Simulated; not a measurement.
# Ti3AlC2: further runs on the relaxed cell

The task here is to estimate one member of a computed series from the others.

The COD entry's cell or inner coordinates are ideal or old and differ from later refinements, so a difference from it is no clean test against experiment.

Computed with an electronic-structure code (DFT PBE, scalar-relativistic, plane waves, PAW, unless a step's input says otherwise).

1 further run of the same task is left out (set aside as unsound or not needed).

## The structure to begin with

It takes space group P6_3/mmc (No. 194, hexagonal). The conventional cell has a = 3.079 Å, b = 3.079 Å, c = 18.659 Å, α = 90.00°, β = 90.00°, γ = 120.00°. Ti (site symmetry -3m) is surrounded by 6 C at 2.20 Å. Around Ti (site symmetry 3m) lie 3 C at 2.08 Å. Al (site symmetry -6m2) is surrounded by 6 Ti at 2.91 Å and 6 Al at 3.08 Å. C (site symmetry 3m) has 6 Ti at 2.08 to 2.20 Å as nearest neighbours.

As a file:

```cif
data_structure
_symmetry_space_group_name_H-M 'P 1'
_symmetry_Int_Tables_number 1
_cell_length_a 3.0789
_cell_length_b 3.0789
_cell_length_c 18.6588
_cell_angle_alpha 90.000
_cell_angle_beta 90.000
_cell_angle_gamma 120.000
_cell_volume 153.19
loop_
_atom_site_label
_atom_site_type_symbol
_atom_site_fract_x
_atom_site_fract_y
_atom_site_fract_z
_atom_site_occupancy
Ti1 Ti 0.00000 0.00000 0.00000 1
Ti2 Ti 0.00000 0.00000 0.50000 1
Ti3 Ti 0.33333 0.66667 0.12684 1
Ti4 Ti 0.66667 0.33333 0.62684 1
Ti5 Ti 0.33333 0.66667 0.37316 1
Ti6 Ti 0.66667 0.33333 0.87316 1
Al1 Al 0.00000 0.00000 0.25000 1
Al2 Al 0.00000 0.00000 0.75000 1
C1 C 0.33333 0.66667 0.56932 1
C2 C 0.66667 0.33333 0.06932 1
C3 C 0.33333 0.66667 0.93068 1
C4 C 0.66667 0.33333 0.43068 1
```

This cell was relaxed beforehand with the same method: volume 12.77 Å³/atom, gap on the mesh none (metal).

Set-up of the first run:

Input file input.yaml:

```yaml
crystal:
  lattice:
    - [3.0789439294, 0.0, 0.0]
    - [-1.5394719647, 2.6664436596, 0.0]
    - [0.0, 0.0, 18.6588300942]
  atoms:
    - { symbol: Ti, position: [0.0, 0.0, 0.0] }
    - { symbol: Ti, position: [0.0, 0.0, 0.5] }
    - { symbol: Ti, position: [0.3333333333, 0.6666666667, 0.1268370188] }
    - { symbol: Ti, position: [0.6666666667, 0.3333333333, 0.6268370188] }
    - { symbol: Ti, position: [0.3333333333, 0.6666666667, 0.3731629812] }
    - { symbol: Ti, position: [0.6666666667, 0.3333333333, 0.8731629812] }
    - { symbol: Al, position: [0.0, 0.0, 0.25] }
    - { symbol: Al, position: [0.0, 0.0, 0.75] }
    - { symbol: C, position: [0.3333333333, 0.6666666667, 0.5693195892] }
    - { symbol: C, position: [0.6666666667, 0.3333333333, 0.0693195892] }
    - { symbol: C, position: [0.3333333333, 0.6666666667, 0.9306804108] }
    - { symbol: C, position: [0.6666666667, 0.3333333333, 0.4306804108] }
basis:
  ecutwfc: 420
kpoints:
  mp_grid: { grid: [15, 15, 2] }
hamiltonian:
  xc: pbesol
scf:
  occupations: { method: gaussian, width: 0.1 }
output:
  forces: true
  stress: true
  eigenvalues: true
relax:
  adjacent_minimum: "off"
  f_tol: 0.005
  max_steps: 50
  cell: { stress_tol: 0.05 }
```

Launch:

```bash
$ dft run input.yaml --threads 4 --pin off --max-ram 10240MiB --backend cpu --events-out ev --progress --plain --runs-dir out
```

Steps of the session up to this table: Relaxing with PBEsol; The cell under PBE+D3(BJ); The cell under LDA; The cell under r2SCAN.

One of the session's tables, all rows but one given; the rest of the session is left out.

It belongs to the step «Relaxed cells side by side». 

| functional | a (Å) | b (Å) | c (Å) | volume (Å³/atom) |
| --- | --- | --- | --- | --- |
| PBE | 3.079 | 3.079 | 18.659 | 12.77 |
| PBEsol | 3.051 | 3.051 | 18.501 | 12.43 |
| PBE+D3(BJ) | 3.045 | 3.045 | 18.422 | 12.33 |
| LDA | ? | ? | ? | ? |
| r2SCAN | 3.069 | 3.069 | 18.632 | 12.67 |

Estimate the missing values for LDA.

**Answer.** a (Å): 3.028; b (Å): 3.028; c (Å): 18.332; volume (Å³/atom): 12.13. In the column «a (Å)» it is the lowest.

Wall-clock times with 12 atoms in the input, where recorded: PBE cell relaxation, 50 s; PBEsol cell relaxation, 52 s; PBE+D3(BJ) cell relaxation, 56 s; LDA cell relaxation, 73 s; r2SCAN cell relaxation, 94 s. They ran on 4 threads of Arm Neoverse V1. This isn't a like-for-like benchmark. The hosts were shared with other jobs. The program was a development build.
